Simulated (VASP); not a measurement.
Write the native input for VASP 6.6.1 that does the following.

```
Task                   : relaxation of cell and atoms
Functional             : PBEsol
Potentials or basis    : VASP PAW PBE potentials, release 64 (Ta_pv, P)
Cutoff                 : 600 eV
k mesh                 : 16 × 16 × 16
Occupations            : methfessel-paxton, width 0.1 eV
Spin                   : no spin polarisation
Further INCAR settings : ALGO = Normal; EDIFF = 1e-07; IBRION = 2; EDIFFG = -0.005; NSW = 90; ISIF = 3
```

The structure of TaP lies in POSCAR:

```
TaP                                     
1.0
   -1.6561195613      1.6561195613      5.6397311760
    1.6561195613     -1.6561195613      5.6397311760
    1.6561195613      1.6561195613     -5.6397311760
  Ta              P             
     2     2
Direct
     0.7493224601753663    0.2493224601753662    0.5000000000000000
     0.9993224601753663    0.9993224601753663    1.0000000000000000
     0.1666795298246319    0.6666795298246317    0.5000000000000000
     0.4166795298246319    0.4166795298246319    0.0000000000000000
```

The cell is a database's computed one.

These files were run (other wordings do the same):

INCAR

```
PREC     = Accurate       # precision mode
ENCUT    = 600            # plane-wave cutoff, eV
EDIFF    = 1E-7           # SCF threshold, eV
ISMEAR   = 1              # smearing method
SIGMA    = 0.1            # smearing width, eV
LREAL    = F              # projectors in reciprocal space
LASPH    = T              # aspherical terms in the spheres
NELM     = 80             # most SCF steps
ALGO     = Normal         # electronic algorithm
ISIF     = 3              # what is computed and relaxed
LWAVE    = F              # write WAVECAR
LCHARG   = F              # write CHGCAR
GGA      = PS             # functional
IBRION   = 2              # ionic algorithm
NSW      = 90             # ionic steps
EDIFFG   = -0.005         # ionic threshold
KPAR     = 2
```

KPOINTS

```
Automatic mesh
0
Gamma
  16 16 16
```

Potentials or basis: VASP PAW PBE potentials, release 64 (Ta_pv, P).

Run with:

```sh
$ cat potpaw_PBE.64/Ta_pv/POTCAR potpaw_PBE.64/P/POTCAR > POTCAR
$ mpirun -np 2 vasp_std > vasp.out
```

Results of the run:

The relaxed volume is 15.46 Å³/atom. The relaxed cell is a = 6.106 Å, b = 6.106 Å, c = 6.106 Å, α = 148.53°, β = 148.53°, γ = 45.10°. The space group after relaxing (to 0.05 Å) is I4_1md (No. 109), the energy gained by relaxing is 0.0 meV/atom and the ionic steps are 3. The pressure after relaxing is 0.0 GPa and the largest force after relaxing is 0.004 eV/Å. The band gap on the k mesh is none (metal or under the smearing width).

Caveat: the PAW data sets were made with another functional, which shifts forces and pressure a little.

It took 20 min on 2 MPI ranks on Intel(R) Xeon(R) Platinum 8488C (Sapphire Rapids) (shared host), peak memory 0.74 GiB a rank.
